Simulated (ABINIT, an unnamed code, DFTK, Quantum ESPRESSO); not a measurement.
# How far PBE, PBEsol miss the measured band gap

Computed band gap (eV) beside measured values. Gaps hold for the cell as given (a database cell, not always the measured one). They are the smaller of the mesh's gap and, where one was run, the band path's. Brackets give the space group and the cell's volume in Å³ per atom. Spin polarisation and spin-orbit coupling are off unless named.

- PBE: ABINIT (JTH PAW PBE v2.0) for BAs, SiC, MgO, GaP; the unnamed code (all-electron LAPW, scalar-relativistic) for Si, ZnO; Quantum ESPRESSO (SG15 PBE 1.2) for HfO2; DFTK (in-house norm-conserving set (PBE, scalar relativistic)) for SnO2; cutoffs 490 to 1252 eV for plane waves; k meshes of 80 to 1331 points
- PBEsol: ABINIT (JTH PAW PBE v2.0, made for PBE) for BAs, Si, GaP; the unnamed code (all-electron LAPW, scalar-relativistic) for SiC, MgO, ZnO; Quantum ESPRESSO (GBRV 1.5 PBEsol) for HfO2; DFTK (SG15 1.2 (PBE), made for PBE) for SnO2; cutoffs 408 to 952 eV for plane waves; k meshes of 80 to 1331 points

| crystal | measured | T (K) | source | PBE | PBEsol |
| --- | --- | --- | --- | --- | --- |
| HfO2 (P2_1/c, 12 atoms; 11.53) | 5.89 | - | [1] | 4.13 | 4.06 |
| BAs (F-43m; 13.63) | 2.02 | 300 | [2] | 1.18 | 1.08 |
| SiC (F-43m; 10.35) | 2.4 | - | [3] | 1.36 | 1.24 |
| MgO (Fm-3m; 9.22) | 7.83 | - | [4] | 4.86 | 4.76 |
| Si (Fd-3m; 20.16) | 1.1 | - | [5] | 0.59 | 0.48 |
| SnO2 (P4_2/mnm, 6 atoms; 11.92) | 3.6 | - | [6] | 1.28 | 1.15 |
| GaP (F-43m; 20.24) | 2.34 | 10 | [7] | 1.60 | 1.47 |
| ZnO (P6_3mc, 4 atoms; 11.90) | 3.38 | - | [8] | 0.82 | 0.72 |
| mean error (eV) |  |  |  | -1.59 | -1.70 |
| mean absolute error (eV) |  |  |  | 1.59 | 1.70 |

Measured values as reported or quoted in: [1] arxiv:2311.06939. [2] arxiv:1911.04914. [3] pmc:7200658, doi:10.1038/s41598-020-64415-4. [4] arxiv:0908.1581. [5] arxiv:1111.5263. [6] pmc:6679235, doi:10.3390/ma12142315. [7] arxiv:1810.01194. [8] pmc:10652265, doi:10.1021/acsomega.3c06556. A dash under T means that the source gives none. Most values rest on one paper, and a large miss can be the paper's sample or method. Measured gaps of wide-gap crystals can be optical edges, which lie under the fundamental gap.

Mean absolute errors: PBE 1.59, PBEsol 1.70 eV; mean signed errors: PBE -1.59, PBEsol -1.70 eV. The worst miss is PBEsol on MgO (-3.07 eV). PBE, PBEsol: semilocal functionals lack the derivative discontinuity, so their gaps mostly come out too small. The runs are for a static lattice, while the measurements hold temperature and zero-point motion. No column holds spin-orbit coupling, which bears on the band edges of HfO2, BAs. Columns can differ in programs, potentials, basis sets and cutoffs within a row, which adds scatter of its own. Where several set-ups ran one level, the entry is one near their median; a run lay far from it for MgO.

Both functionals underestimate every gap, but the miss doesn't simply follow the size of the gap. All four oxides are further off in absolute terms than the four more covalent semiconductors. Weak electronic screening in the oxides probably contributes, since it leaves a larger nonlocal exchange correction to the gap than in Si or GaP.

ZnO shows that orbital character matters too: PBE gives 0.82 eV against a measured 3.38 eV, a far greater proportional loss than in MgO. Semilocal self-interaction error places the Zn 3d states too high, strengthening their repulsion with O 2p and pushing up the valence-band edge. SnO2 also loses most of its gap, although its Sn 4d shell is deeper, so p-d repulsion alone is unlikely to explain both cases.

PBEsol lies below PBE in every row at the same cell volume, so lattice relaxation is not the cause; its weaker gradient enhancement of exchange may be, alongside differences in set-up. The small advantage of PBE therefore needn't persist at each functional's own equilibrium volume.

Run times: PBEsol band structure in the unnamed code (3 runs, 2 to 4 atoms), 7.2 to 31 s each on 1 to 2 threads; PBE band structure in the unnamed code (2 runs, 2 to 4 atoms), 13 to 31 s each on 1 to 2 threads. The hosts were shared, so the times are rough. The unnamed code was a development build. Quantum ESPRESSO was version 7.5.
